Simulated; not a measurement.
Energy and pressure of TaV$_{2}$ against volume, without spin

Method: DFT PBE, scalar-relativistic, plane waves, PAW.

```
Ta V
1.0
     0.00000    3.65021    3.65021
     3.65021    0.00000    3.65021
     3.65021    3.65021    0.00000
Ta V
2 4
Direct
  0.50000 0.50000 0.50000
  0.75000 0.75000 0.75000
  0.12500 0.12500 0.12500
  0.62500 0.12500 0.12500
  0.12500 0.12500 0.62500
  0.12500 0.62500 0.12500
```

```json
{
  "plane-wave cutoff": "420 eV",
  "Γ-centred k-mesh": "8×8×8",
  "occupation rule": "Gaussian smearing, 0.1 eV",
  "spin treatment": "unpolarised"
}
```

The cell is scaled evenly at fixed fractional positions, V₀ being the volume of the cell shown; start: no spin polarisation. Energies are extrapolated to zero smearing. A spin-polarised state can lie lower, at larger volumes above all.

| V/V₀ | E above lowest (meV/atom) | P (GPa) |
| --- | --- | --- |
| 1.000 | 0.0 | -11.9 |
| 1.057 | 89.7 | -19.0 |
| 1.132 | ? | ? |
| 1.226 | 535.4 | -30.8 |

(1) Fill in the withheld rows.

Results:

(1) The withheld rows:

```tsv
V/V₀	E above lowest (meV/atom)	P (GPa)
1.132	262.8	-25.7
```

Cost: 4 runs of about 0.36 core-minutes in all, on AMD EPYC 7R13 Processor (Zen 3) (shared hosts).